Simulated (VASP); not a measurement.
Crystal: Y2Ti2O7.

```
Y Ti O
1.0
     0.00000    5.04930    5.04930
     5.04930    0.00000    5.04930
     5.04930    5.04930    0.00000
Y Ti O
4 4 14
Direct
  0.12500 0.12500 0.12500
  0.62500 0.12500 0.12500
  0.12500 0.12500 0.62500
  0.12500 0.62500 0.12500
  0.62500 0.62500 0.62500
  0.12500 0.62500 0.62500
  0.62500 0.62500 0.12500
  0.62500 0.12500 0.62500
  0.54970 0.95030 0.95030
  0.70030 0.29970 0.70030
  0.95030 0.54970 0.54970
  0.29970 0.70030 0.29970
  0.95030 0.54970 0.95030
  0.70030 0.70030 0.29970
  0.54970 0.95030 0.54970
  0.29970 0.29970 0.70030
  0.70030 0.29970 0.29970
  0.95030 0.95030 0.54970
  0.29970 0.70030 0.70030
  0.54970 0.54970 0.95030
  0.00000 0.00000 0.00000
  0.25000 0.25000 0.25000
```

```yaml
Program: VASP 6.6.1
Task: relaxation of cell and atoms
Functional: PBEsol
Potentials_or_basis: VASP PAW PBE potentials, release 64 (Y_sv, Ti_sv, O)
Cutoff: 600 eV
k_mesh: 6 × 6 × 6
Occupations: gaussian, width 0.03 eV
Spin: no spin polarisation
```

At the start: pressure -1.3 GPa; volume 11.70 Å³/atom.

Task: Where does the relaxation end?

Result: Over 6 steps the energy falls by 10.7 meV/atom and the volume is 11.52 Å³/atom (-1.5 %); space group Fd-3m (No. 227, to 0.05 Å).

Step by step:
```tsv
step	energy change (eV)	largest force (eV/Å)	pressure (GPa)	volume (Å³)
1	0.0000	0.6823	-1.31	257.47
2	-0.2016	0.2833	0.38	253.92
3	-0.2277	0.0622	1.37	252.05
4	-0.2216	0.1068	-1.70	255.54
5	-0.2353	0.0113	0.03	253.54
6	-0.2353	0.0100	0.05	253.51
```

Final structure:
```
CELL_PARAMETERS angstrom
0.00000 5.02328 5.02328
5.02328 0.00000 5.02328
5.02328 5.02328 0.00000
ATOMIC_POSITIONS crystal
Y 0.12500 0.12500 0.12500
Y 0.62500 0.12500 0.12500
Y 0.12500 0.12500 0.62500
Y 0.12500 0.62500 0.12500
Ti 0.62500 0.62500 0.62500
Ti 0.12500 0.62500 0.62500
Ti 0.62500 0.62500 0.12500
Ti 0.62500 0.12500 0.62500
O 0.54436 0.95564 0.95564
O 0.70564 0.29436 0.70564
O 0.95564 0.54436 0.54436
O 0.29436 0.70564 0.29436
O 0.95564 0.54436 0.95564
O 0.70564 0.70564 0.29436
O 0.54436 0.95564 0.54436
O 0.29436 0.29436 0.70564
O 0.70564 0.29436 0.29436
O 0.95564 0.95564 0.54436
O 0.29436 0.70564 0.70564
O 0.54436 0.54436 0.95564
O 0.00000 0.00000 0.00000
O 0.25000 0.25000 0.25000
```

Caveat: the PAW data sets were made with another functional, which shifts forces and pressure a little.

Time and hardware: the PBEsol cell relaxation behind this (22 atoms in its input) took 11 min of wall time on 4 MPI ranks of Intel Xeon 6975P-C (Granite Rapids). Launch command: `mpirun -np 4 vasp_std > vasp.out`. The host was shared with other jobs.
